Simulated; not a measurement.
Something may be wrong with this calculation of LuBi.

File input.yaml:

```yaml
crystal:
  lattice:
    - [-0.0620393398, 3.1019669897, 3.1019669897]
    - [3.1019669897, -0.0620393398, 3.1019669897]
    - [3.0399276499, 3.0399276499, 0.0]
  atoms:
    - { symbol: Bi, position: [0.0, 0.0, 0.0] }
    - { symbol: Lu, position: [0.5, 0.5, 0.5] }
hamiltonian:
  xc: pbesol
  pseudopotentials: { kind: paw }
kpoints:
  mp_grids: { grid: [6, 6, 6] }
  band_path:
    path:
      - [[0.0, 0.0, 0.0], [-0.37005, -0.37005, -0.7401], [-0.49, -0.2501, -0.7401], [-0.5, 0.0, -0.5], [-0.25, 0.25, -0.5], [0.0, 0.0, -0.5], [0.37005, 0.37005, -0.2599], [0.5, 0.5, 0.0], [0.0, 0.0, 0.0], [-0.38005, 0.38005, 0.0], [0.0, 0.5, 0.0], [-0.25, 0.25, -0.5]]
      - [[-0.51, 0.2501, -0.2599], [-0.38005, 0.38005, 0.0]]
      - [[0.38005, 0.61995, 0.0], [0.5, 0.5, 0.0]]
    npoints: 14
scf:
  occupations: { method: fermi_dirac, width: 0.05 }
  n_extra_bands: 6
  max_iter: 75
output:
  forces: true
  stress: true
  eigenvalues: true
  fatbands: false
```

Potentials or basis: built-in PAW.

Launch:

```sh
$ dft run input.yaml --threads 2 --pin off --max-ram 5632MiB --backend cpu --events-out ev --progress --plain --runs-dir out
```

Output:

```text
Error: YAML parse error: error: line 13 column 3: unknown field `mp_grids`, expected one of mp_grid, list, band_path, initial_grid, further_shifts
  --> <input>:13:3
   |
11 |   pseudopotentials: { kind: paw }
12 | kpoints:
13 |   mp_grids: { grid: [6, 6, 6] }
   |   ^ unknown field `mp_grids`, expected one of mp_grid, list, band_path, initial_grid, further_shifts
14 |   band_path:
15 |     path:
   |
```

Q: Diagnose the run.

A: The input was rejected before any iteration. The input holds a flaw that was put in on purpose: a misspelt key (kpoints.mp_grid = mp_grids).

Time and hardware: the PBEsol band structure behind this (2 atoms in its input) lasted 0.02 s of wall time on 2 threads of Intel Xeon 6975P-C (Granite Rapids). The host was shared, and the program was a development build.
